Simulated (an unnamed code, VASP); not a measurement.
Given: the input of a run of the unnamed code on BeTe.

input.yaml

```yaml
crystal:
  lattice:
    - [0.0, 2.77, 2.77]
    - [2.77, 0.0, 2.77]
    - [2.77, 2.77, 0.0]
  atoms:
    - { symbol: Te, position: [0.75, 0.75, 0.75] }
    - { symbol: Be, position: [0.0, 0.0, 0.0] }
hamiltonian:
  xc: blyp
  pseudopotentials: { kind: paw }
kpoints:
  mp_grid: { grid: [8, 8, 8] }
scf:
  occupations: { method: fermi_dirac, width: 0.05 }
output:
  forces: true
  stress: true
relax:
  f_tol: 0.01
  max_steps: 40
  cell: { stress_tol: 0.05 }
```

Potentials or basis: unnamed-code PAW.

Launch:

```bash
$ dft run input.yaml --threads 2 --pin off --max-ram 5120MiB --backend cpu --events-out ev --progress --plain --runs-dir out
```

Q: Translate it to VASP 6.6.1. Potentials there: VASP PAW PBE potentials, release 64 (Te, Be).

A: As run (the cutoff follows the program's own potentials):

File INCAR:

```
AGGAC = 1.0
AGGAX = 1.0
ALDAC = 0.0
ALDAX = 1.0
ALGO = Normal
EDIFF = 1E-6
EDIFFG = -0.01
ENCUT = 600
GGA = B5
IBRION = 2
ISIF = 3
ISMEAR = -1
LASPH = T
LCHARG = F
LREAL = F
LWAVE = F
NELM = 60
NSW = 60
PREC = Accurate
SIGMA = 0.05
```

Contents of KPOINTS:

```
k-points
0
Gamma
  8 8 8
```

The input POSCAR:

```
BeTe
1.0
    0.0000000000      2.7700000000      2.7700000000
    2.7700000000      0.0000000000      2.7700000000
    2.7700000000      2.7700000000      0.0000000000
Te Be
1 1
Direct
    0.7500000000      0.7500000000      0.7500000000
    0.0000000000      0.0000000000      0.0000000000
```

Potentials or basis: VASP PAW PBE potentials, release 64 (Te, Be).

Launch:

```sh
$ cat potpaw_PBE.64/Te/POTCAR potpaw_PBE.64/Be/POTCAR > POTCAR
$ mpirun -np 1 vasp_std > vasp.out
```

Both were run:

|  | VASP | unnamed code | unnamed code less VASP |
| --- | --- | --- | --- |
| relaxed volume (Å³/atom) | 23.85 | 23.76 | -0.086 |
| relaxed cell length with the largest relative difference (Å) | 4.071 | 4.066 | -0.0049 |
| energy change over the relaxation (meV/atom) | -55 | -51 | +4.0 |

The two sets of potentials don't hold the same shells in valence.

Caveats: the volume moved by +12 % from the deposited cell, more than functionals usually miss; the PAW data sets were made with another functional, which shifts forces and pressure a little (VASP); the plane-wave basis is chosen anew once the cell has moved, so the energies of steps on either side of that aren't comparable (unnamed code); the PAW data sets come from PBE, with cores solved anew for the run's functional, which leaves a small shift of forces and pressure (unnamed code). Zero-point motion and thermal expansion aren't in these numbers. A k mesh can miss the band edges.

How long it took:

|  | unnamed code | VASP |
| --- | --- | --- |
| wall time | 4.1 s | not given |
| run on | 2 threads | 1 core |
| processor | Arm Neoverse V1 | AMD EPYC 9R45 (Zen 5) |
| launch command | `dft run input.yaml --threads 2 --pin off --max-ram 5120MiB --backend cpu --events-out ev --progress --plain --runs-dir out` | `mpirun -np 1 vasp_std > vasp.out` |

Each run was timed once on a shared host, so it is rough. The unnamed code's time covers its whole relaxation, of 5 steps. The unnamed code was a development build. These times show the scale of the cost.
